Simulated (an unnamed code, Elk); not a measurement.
**LaMg by two all-electron programs**

```
La Mg
1.0
     3.97752    0.00000    0.00000
     0.00000    3.97752    0.00000
     0.00000    0.00000    3.97752
La Mg
1 1
Direct
  0.50000 0.50000 0.50000
  0.00000 0.00000 0.00000
```

Atom numbers follow the list: La1, Mg2.

Structure from Materials Project entry mp-1104 (possibly hypothetical), not relaxed further.

No spin–orbit coupling, which matters for the heavy atoms here.

Levels of theory: DFT, PBE, all-electron LAPW, scalar-relativistic (unnamed code); DFT, PBE, all-electron APW+lo, Dirac cores, scalar-relativistic bands (Elk 11.2.3 with local patches).

For LAPW: a Γ-centred 8×8×8 k mesh, Fermi–Dirac smearing of 0.08 eV, basis error target 0.25 meV/atom, no spin polarisation. Elk uses a Γ-centred 8×8×8 k mesh, Fermi–Dirac smearing of 0.0544 eV, R·Kmax = 8 on the mean sphere radius, lmax = 10; local orbitals for empty d or f shells were added to the species files.

Levels are in eV from the Fermi level of each run, named by the unnamed code's filling and matched by band index.

(1) Give the gap or its absence and band levels at some symmetry points as each program finds them.

(2) How closely do the listed levels (all under 8 eV) agree, and where least?

## Answers

(1) Gap: none: with an odd electron count and no spin polarisation the bands can't all be full, a metal in this set-up (spin order or a larger cell could open a gap).
```json
{"quantity": "third level below zero at Γ (0.000, 0.000, 0.000)", "unnamed code": "-4.777", "Elk": "-4.782", "difference": "-0.005"}
{"quantity": "highest filled level at Γ (0.000, 0.000, 0.000)", "unnamed code": "-0.540", "Elk": "-0.550", "difference": "-0.010"}
{"quantity": "lowest empty level at Γ (0.000, 0.000, 0.000)", "unnamed code": "1.584", "Elk": "1.583", "difference": "-0.001"}
{"quantity": "third level below zero at X (0.000, 0.500, 0.000)", "unnamed code": "-16.366", "Elk": "-16.365", "difference": "+0.001"}
{"quantity": "highest filled level at X (0.000, 0.500, 0.000)", "unnamed code": "-2.063", "Elk": "-2.065", "difference": "-0.002"}
{"quantity": "lowest empty level at X (0.000, 0.500, 0.000)", "unnamed code": "0.223", "Elk": "0.213", "difference": "-0.010"}
{"quantity": "third empty level at X (0.000, 0.500, 0.000)", "unnamed code": "1.272", "Elk": "1.263", "difference": "-0.009"}
{"quantity": "third level below zero at R (0.500, 0.500, 0.500)", "unnamed code": "-1.507", "Elk": "-1.514", "difference": "-0.007"}
{"quantity": "lowest empty level at R (0.500, 0.500, 0.500)", "unnamed code": "0.249", "Elk": "0.248", "difference": "-0.001"}
```

(2) On average within 5 meV; the largest difference is 10 meV, for the lowest empty level at X (0.000, 0.500, 0.000). Mesh, smearing or basis can differ between the runs, so the differences give a measure of numerical error and don't rank the programs.

Wall times with 2 atoms in the input: unnamed code, 7.5 s on one thread (processor not recorded). Time covers all that its run computed. Some hosts were shared with other jobs. The unnamed code was a development build.
